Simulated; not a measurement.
AgNO₃: frozen-core PAW against all-electron methods

```
Ag N O
1.0
     2.59800    1.49996    2.83000
    -2.59800    1.49996    2.83000
     0.00000   -2.99991    2.83000
Ag N O
1 1 3
Direct
  0.00000 0.00000 0.00000
  0.42690 0.42690 0.42690
  0.55730 0.15710 0.55730
  0.55730 0.55730 0.15710
  0.15710 0.55730 0.55730
```

Atoms are numbered in the order listed.

The cell comes from COD entry 2105347, which wasn't checked; take it as a given geometry.

Levels of theory: DFT, r2SCAN, PAW with the program's default frozen-core files, scalar-relativistic; DFT, r2SCAN, all-electron PAW with datasets made for the crystal, scalar-relativistic; DFT, r2SCAN, all-electron LAPW, scalar-relativistic.

For PAW: a Γ-centred 5×5×5 k mesh, Fermi–Dirac smearing of 0.02 eV, cutoff 500 eV, no spin polarisation; the PAW files were made with PBE, and the program remakes their frozen cores for this functional. The crystal-made all-electron datasets (AE datasets) take a cutoff of 980 eV at this cell. LAPW targets a basis error of 1 meV/atom. The runs share mesh, smearing and spin set-up. Plane-wave (PAW) pressures include the program's estimate of the Pulay term.

Stress and pressure are positive in compression.

Levels count from the top of the valence band.

```tsv
quantity	PAW	AE datasets	LAPW
pressure (GPa)	9.84	9.82	9.80
stress xx (GPa)	15.97	15.93	15.92
stress zz (GPa)	-2.42	-2.41	-2.42
force on Ag1, z (eV/Å)	0.017	0.018	0.017
force on N2, z (eV/Å)	-0.099	-0.110	-0.110
force on O3, x (eV/Å)	3.955	3.945	3.944
band gap (eV)	2.663	2.658	2.658
highest filled level at H0 (eV)	-0.276	-0.274	-0.274
lowest empty level at H0 (eV)	3.271	3.268	3.268
highest filled level at F (eV)	-0.251	-0.253	-0.253
lowest empty level at F (eV)	4.117	4.119	4.119
highest filled level at H2 (eV)	-0.276	-0.274	-0.274
lowest empty level at H2 (eV)	3.271	3.268	3.268
```

PAW's pressure differs from the LAPW value by +0.04 GPa.

Cost: 3 timed runs behind this (inputs of 5 atoms) took 57 s to 6.2 min of wall time each, on 2 threads (processor not recorded). Launch command: `dft run input.yaml --threads 2 --pin off --max-ram 5120MiB --backend cpu --events-out ev --progress --plain --runs-dir out`. The program was a development build.
